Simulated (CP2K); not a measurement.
# CdO2: equation of state with PBE

The system is CdO2.

```
Cd O
1.0
     3.47623    0.00000    0.00000
    -1.73811    3.01050    0.00000
     0.00000    0.00000    4.14808
Cd O
1 2
Direct
  0.00000 0.00000 0.00000
  0.33333 0.66667 0.24422
  0.66667 0.33333 0.75578
```

The cell comes from a database or a generator and needn't be the stable form of this composition.

| Item | Value |
| --- | --- |
| Program | CP2K 2026.2 |
| Task | equation of state |
| Functional | PBE |
| Potentials or basis | POTENTIAL_UZH Cd GTH-PBE-q12, O GTH-PBE-q6; TZVP-MOLOPT-PBE-GTH basis |
| Density cutoff | 8163 eV |
| k mesh | 9 × 9 × 7 |
| Occupations | fermi-dirac, width 0.05 eV |
| Spin | no spin polarisation |
| SCF solver | diagonalisation with k points |
| Quickstep method | GPW |
| EPS_DEFAULT | 1.0E-10 |
| EPS_SCF | 1.0E-6 |
| MAX_SCF | 100 |
| SCF_GUESS | ATOMIC |
| k points reduced by the point group | yes |
| Mesh centred on Gamma | yes |
| CHOLESKY | OFF |
| EPS_EIGVAL | 1.0E-7 |
| MIXING METHOD | BROYDEN_MIXING |
| MIXING ALPHA | 0.4 |
| NBUFFER | 8 |
| NGRIDS | 5 |
| Basis sets | Cd TZVP-MOLOPT-PBE-GTH-q12, O TZVP-MOLOPT-PBE-GTH-q6 |
| Potentials | Cd GTH-PBE-q12 of POTENTIAL_UZH, O GTH-PBE-q6 of POTENTIAL_UZH |
| ADDED_MOS | [12] |
| REL_CUTOFF (Ry) | 60 Ry |
| MIXING BETA (1/bohr) | 1.5 1/bohr |
| CUTOFF of the grids | 600 Ry |

The equilibrium volume is 13.82 Å³/atom. The bulk modulus at fixed shape and positions is 98 GPa and the pressure derivative of the bulk modulus is 5.3.

Energy against volume, from the lowest point:
```
volume (Å³/atom)  energy (meV/atom)
          13.602               0.98
          13.891               0.00
          14.181               2.65
          14.470               8.43
          14.760              16.95
          15.049              27.90
          15.338              40.98
```

All runs of the series together: 9.1 min on 1 thread of Arm Neoverse N1 (shared host).

Caveat: the cell was scaled at fixed shape and fractional positions, which overstates the stiffness of a crystal with free parameters, most of all of layers and chains; the basis of atomic orbitals isn't converged, which shifts pressures, moduli and gaps.
